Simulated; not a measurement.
## Strain response of Si

Level of theory: DFT PBEsol, scalar-relativistic, plane waves, PAW. Settings: 420 eV cutoff, 10×10×8 k-mesh, Gaussian smearing of 0.02 eV, no spin polarisation.

Starting point, cell and atoms relaxed:

```yaml
crystal:
  lattice:
    - [2.71692, 2.71692, 0.00000]
    - [-2.71692, 2.71692, 0.00000]
    - [0.00000, 0.00000, 5.43383]
  atoms:
    - { symbol: Si, position: [0.00000, 0.50000, 0.25000] }
    - { symbol: Si, position: [0.00000, 0.00000, 0.50000] }
    - { symbol: Si, position: [0.50000, 0.00000, 0.75000] }
    - { symbol: Si, position: [0.50000, 0.50000, 0.00000] }
```

Deformation: all cell vectors scaled alike, the atoms relaxed, all within the symmetry that the strain leaves. Energies are extrapolated to zero smearing. Gaps are Kohn–Sham gaps over the whole zone.

Q: Give the structure at +4.0 %.

A:
```yaml
crystal:
  lattice:
    - [2.82559, 2.82559, 0.00000]
    - [-2.82559, 2.82559, 0.00000]
    - [0.00000, 0.00000, 5.65119]
  atoms:
    - { symbol: Si, position: [0.00000, 0.50000, 0.25000] }
    - { symbol: Si, position: [0.00000, 0.00000, 0.50000] }
    - { symbol: Si, position: [0.50000, 0.00000, 0.75000] }
    - { symbol: Si, position: [0.50000, 0.50000, 0.00000] }
```
Space group Fd-3m (227), 74.3 meV/atom over the relaxed crystal.

Run times: 14 of the runs behind this (inputs of 4 atoms) took 3.3 to 10 s of wall time each (median 6.7 s), on one thread of AMD EPYC 7B13 (Zen 3). Launch command: `dft run input.yaml --threads 1 --pin off --max-ram 2560MiB --backend cpu --events-out ev --progress --plain --runs-dir out`. The hosts were shared with other jobs. The program was a development build.
